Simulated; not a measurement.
## Structures of HfZrC₂: which is lowest?

Plane-wave DFT with scalar-relativistic PAW potentials, cutoff 420 eV, Γ-centred meshes chosen by cell and gap, Gaussian smearing with energies taken to zero width. Every cell was relaxed (cell and atoms) in a run of its own, within the symmetry of its start. Functional: PBE.

Relaxed structures (starts from databases or built by putting these elements on another compound's sites):
A. P4/mmm, 4 atoms in the computed cell, a = 3.309 Å, c = 4.680 Å; sites (symmetry × multiplicity) Zr 4/mmm × 1, Hf 4/mmm × 1, C 4/mmm × 1 + 4/mmm × 1; start: database
B. R-3m, 4 atoms in the computed cell, a = 3.309 Å, c = 16.211 Å; sites (symmetry × multiplicity) Zr -3m × 3, Hf -3m × 3, C 3m × 6; start: built

**Question.** Rank them by energy. Could pressure change the order?

**Answer.**
| structure | group | E − E(lowest) (meV/atom) | V (Å³/atom) | gap on mesh (eV) |
| --- | --- | --- | --- | --- |
| B | R-3m | 0.0 | 12.81 | 0.00 |
| A | P4/mmm | 1.6 | 12.81 | 0.00 |

B and A are level within the 5 meV/atom that separate runs leave open. The two lowest differ in volume by under 3 %, too little for a first-order estimate of what pressure does to that pair (other pairs aren't weighed here). Other structures may lie lower than all of these, and vibrations aren't counted.

Spin-orbit coupling is left out, which matters for the bands of heavy elements.

Of two timed runs behind this (PBE cell relaxation; inputs of 4 atoms), the shorter needed 28 s of wall time and the longer 6.3 min, on 1 to 2 threads of Arm Neoverse V2 or Intel Xeon 6975P-C (Granite Rapids). Launch command of the longer: `dft run input.yaml --threads 1 --pin off --max-ram 2560MiB --backend cpu --events-out ev --progress --plain --runs-dir out`. The hosts were shared, and the program was a development build.
